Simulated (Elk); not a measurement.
**Where the states of Dy lie**

```
Dy
1.0
     3.59030    0.00000    0.00000
    -1.79515    3.10929    0.00000
     0.00000    0.00000    5.64750
Dy
2
Direct
  0.33333 0.66667 0.25000
  0.66667 0.33333 0.75000
```

The cell comes from COD entry 9008495, which wasn't checked; take it as a given geometry.

Semilocal functionals without a Hubbard term describe localised f shells poorly; where the shell is localised, the real material differs.

Runs of this kind can end on a higher state of the open shell or of the magnetic order, so this needn't be the ground state of the method.

No spin–orbit coupling, which matters for the heavy atoms here.

The calculation used Elk 11.2.3 with local patches, DFT, PBE, all-electron APW+lo, Dirac cores, scalar-relativistic bands.

Settings: a Γ-centred 9×9×5 k mesh, Fermi–Dirac smearing of 0.0544 eV, R·Kmax = 8 on the mean sphere radius, lmax = 10, spin-polarised from start moments Dy1 up, Dy2 up, ending with a cell moment of 9.75 μB; no run of a second program bears this one out, and levels, gaps and moments can depend on Elk's basis and start.

Which of the resolved shells contributes most within 0.3 eV of the Fermi level?

Dy f, with 76 % of all states there; Dy d follows with 9 %.

Where is the centre of the filled Dy f states between -15 eV and the top of the filled states?

-2.42 eV from the Fermi level.

Tabulate the density of states.

States per eV and cell, averaged over 0.4 eV, from -5.1 to 6.6 eV, with energies (bin centres) from the Fermi level; empty bins are left out. The partial columns, the largest 4 alone, are parts inside the muffin-tin spheres by angular momentum, or the part between the spheres (interstitial), summed over atoms of an element and both spins.
| E (eV) | spin-up | spin-down | Dy f | Dy d | interstitial | Dy p |
| --- | --- | --- | --- | --- | --- | --- |
| -5.0 | 0.02 | 0.00 | 0.00 | 0.00 | 0.01 | 0.00 |
| -4.7 | 0.07 | 0.01 | 0.00 | 0.00 | 0.05 | 0.00 |
| -4.3 | 0.13 | 0.05 | 0.01 | 0.00 | 0.12 | 0.00 |
| -3.9 | 1.94 | 0.09 | 1.74 | 0.00 | 0.20 | 0.01 |
| -3.5 | 15.08 | 0.14 | 14.70 | 0.02 | 0.39 | 0.02 |
| -3.1 | 9.57 | 0.19 | 9.21 | 0.02 | 0.39 | 0.02 |
| -2.7 | 5.42 | 0.22 | 5.01 | 0.05 | 0.44 | 0.03 |
| -2.3 | 5.68 | 0.30 | 5.06 | 0.11 | 0.60 | 0.05 |
| -2.0 | 0.90 | 0.44 | 0.11 | 0.21 | 0.76 | 0.06 |
| -1.6 | 0.88 | 0.75 | 0.04 | 0.35 | 0.96 | 0.07 |
| -1.2 | 1.04 | 1.05 | 0.15 | 0.54 | 1.13 | 0.08 |
| -0.8 | 0.97 | 4.20 | 3.03 | 0.70 | 1.23 | 0.09 |
| -0.4 | 1.12 | 6.23 | 5.06 | 0.82 | 1.30 | 0.12 |
| 0.0 | 1.75 | 9.18 | 8.35 | 0.95 | 1.43 | 0.17 |
| 0.4 | 1.33 | 8.65 | 7.50 | 0.96 | 1.32 | 0.16 |
| 0.7 | 0.80 | 9.11 | 7.46 | 0.97 | 1.28 | 0.17 |
| 1.1 | 1.44 | 5.11 | 3.82 | 1.18 | 1.35 | 0.18 |
| 1.5 | 2.08 | 1.05 | 0.35 | 1.30 | 1.28 | 0.17 |
| 1.9 | 1.66 | 1.55 | 0.13 | 1.55 | 1.34 | 0.16 |
| 2.3 | 1.65 | 2.09 | 0.13 | 1.91 | 1.49 | 0.17 |
| 2.7 | 1.15 | 1.64 | 0.08 | 1.53 | 1.05 | 0.10 |
| 3.1 | 0.51 | 1.57 | 0.07 | 1.21 | 0.73 | 0.06 |
| 3.4 | 0.73 | 1.05 | 0.06 | 1.10 | 0.58 | 0.04 |
| 3.8 | 0.79 | 0.47 | 0.03 | 0.82 | 0.38 | 0.02 |
| 4.2 | 0.79 | 0.67 | 0.04 | 0.98 | 0.41 | 0.02 |
| 4.6 | 0.99 | 0.78 | 0.05 | 1.20 | 0.48 | 0.03 |
| 5.0 | 1.05 | 0.75 | 0.05 | 1.24 | 0.47 | 0.03 |
| 5.4 | 1.43 | 0.95 | 0.06 | 1.67 | 0.58 | 0.05 |
| 5.8 | 1.70 | 1.01 | 0.06 | 1.93 | 0.63 | 0.06 |
| 6.1 | 1.64 | 1.35 | 0.06 | 2.18 | 0.64 | 0.06 |
| 6.5 | 1.30 | 1.62 | 0.05 | 2.10 | 0.62 | 0.07 |

Run time: the Elk run behind this (2 atoms in its input) needed 3.2 min (wall time) on one thread (processor not recorded).
